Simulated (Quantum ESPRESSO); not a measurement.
ErN in Quantum ESPRESSO: convergence with k mesh

Input of the first run (k mesh 1 × 1 × 1); the others differ in this setting and in those tied to it:

Contents of pw.in:

```
&CONTROL
  calculation = 'scf'
  prefix = 'pwscf'
  outdir = './tmp'
  pseudo_dir = './pseudo'
  tprnfor = .true.
  tstress = .true.
  disk_io = 'nowf'
/
&SYSTEM
  ibrav = 0
  nat = 2
  ntyp = 2
  ecutwfc = 60
  ecutrho = 480
  nbnd = 24
  occupations = 'smearing'
  smearing = 'fd'
  degauss = 0.00367493
  nspin = 2
  starting_magnetization(1) = 0.1364
  starting_magnetization(2) = 0
/
&ELECTRONS
  conv_thr = 4d-10
  electron_maxstep = 120
  mixing_beta = 0.3
/
ATOMIC_SPECIES
Er   167.2590 Er.paw.z_22.atompaw.wentzcovitch.v1.2.upf
N     14.0070 N.pbe-n-radius_5.UPF
CELL_PARAMETERS angstrom
   0.0000000000    2.4240500000    2.4240500000
   2.4240500000    0.0000000000    2.4240500000
   2.4240500000    2.4240500000    0.0000000000
ATOMIC_POSITIONS crystal
Er     0.0000000000    0.0000000000    0.0000000000
N      0.5000000000    0.5000000000    0.5000000000
K_POINTS automatic
1 1 1 0 0 0
```

Potentials or basis: SSSP 1.3 efficiency PBE.

Command:

```bash
$ OMP_NUM_THREADS=1 pw.x -in pw.in > pw.out
```

Hardware: 1 thread of Arm Neoverse V1, with other jobs on the host.

Task: The values tried are 1 × 1 × 1, 3 × 3 × 3, 4 × 4 × 4, 5 × 5 × 5, 7 × 7 × 7, 8 × 8 × 8, 9 × 9 × 9, 11 × 11 × 11, 13 × 13 × 13, loosest first. From which on does the energy stay within 1 meV/atom of the tightest run that finished?

Result: From 7 × 7 × 7 on.

```tsv
k mesh	energy less the tightest run, at zero smearing (meV/atom)	pressure (GPa)	absolute moment (μB)	gap on the mesh (eV)	SCF cycles	CPU time (s)	peak memory (GiB)
1 × 1 × 1	5468.38	61.72	3.17	1.017	16	59	0.37
3 × 3 × 3	61.94	2.08	2.92	0.000	23	77	0.38
4 × 4 × 4	14.25	0.37	2.96	0.000	24	95	0.38
5 × 5 × 5	4.89	0.22	2.96	0.000	18	64	0.38
7 × 7 × 7	0.99	-0.07	2.99	0.000	17	85	0.4
8 × 8 × 8	0.47	0.01	2.99	0.000	17	90	0.41
9 × 9 × 9	0.24	0.02	2.99	0.000	17	100	0.41
11 × 11 × 11	0.07	-0.02	2.99	0.000	17	130	0.43
13 × 13 × 13	0.00	-0.06	2.99	0.000	18	180	0.47
```

Against the tightest run, the pressure stays within 0.1 GPa from 7 × 7 × 7 on; the absolute moment stays within 0.02 μB from 7 × 7 × 7 on; the gap on the mesh stays within 0.01 eV from 3 × 3 × 3 on. Meshes of other sizes hit other points, so gaps and Fermi surfaces needn't settle smoothly. The tightest run that finished is the yardstick and may itself not be fully converged.

Caveat, for the tightest run too: the magnetic or orbital state may not be the lowest; spin-orbit coupling is left out, which moves the levels of the heavy elements; without U or exact exchange the f levels are misplaced, which can close gaps and shift moments and volumes. The state reached can hang on the start; a lower one may exist.

The version of Quantum ESPRESSO was 7.5.
